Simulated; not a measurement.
Runs of the program on NbW. It takes space group Cmmm (No. 65, orthorhombic). The conventional cell has a = 3.235 Å, b = 4.547 Å, c = 4.598 Å, α = 90.00°, β = 90.00°, γ = 90.00°. W (site symmetry mmm) is surrounded by 4 W at 2.79 Å and 4 Nb at 2.81 Å. Nb (site symmetry mmm) is surrounded by 4 Nb at 2.79 Å and 4 W at 2.81 Å. The cell comes from a database or a generator and needn't be the stable form of this composition.

```csv
task,level,potentials or basis,spin,k mesh,cutoff (eV),basis error allowed,pressure (GPa)
band structure,LDA,"all-electron LAPW, scalar-relativistic",off,10 × 10 × 6,273,0.001 eV/atom,(a)
band structure,PBEsol,"all-electron LAPW, relativistic spinors","SOC, no magnetisation",8 × 8 × 4,274,0.001 eV/atom,-6.3
band structure,PBEsol,"all-electron LAPW, non-relativistic",off,10 × 10 × 6,268,0.001 eV/atom,0.6
band structure,PBEsol,"all-electron LAPW, scalar-relativistic",off,8 × 8 × 4,273,0.001 eV/atom,-6.6
band structure,PBEsol,"all-electron LAPW, inner shells corrected to Dirac's equation",off,10 × 10 × 6,273,0.001 eV/atom,-6.7
band structure,PBEsol,all-electron PAW datasets made for the crystal,off,10 × 10 × 6,440,-,-6.7
single point,PBEsol,"all-electron LAPW, scalar-relativistic",off,10 × 10 × 6,273,0.001 eV/atom,-6.7
```

Alike in all rows: cell as given; smearing fermi-dirac 0.05 eV.

Problem. Fill in the values left out.

Solution. (a) -11.4.

Caveats: the k mesh is thin for a metal, which can move the energy by tens of meV per atom (some runs); relativity is left out, which matters for the heavier elements (some runs).

Not every run made on this cell is shown here.

Wall-clock times with 2 atoms in the input: PBEsol single point, 62 s; PBEsol band structure (4 runs), 74 s to 2.1 min each; LDA band structure, 2 min; PBEsol band structure with spin-orbit coupling, 9.4 min. They ran on one thread of Arm Neoverse V1 or Intel Xeon at 2.5 GHz (Skylake/Cascade Lake). The times give a sense of scale, and aren't a controlled comparison. The hosts were shared, so the times are rough. The program was a development build.
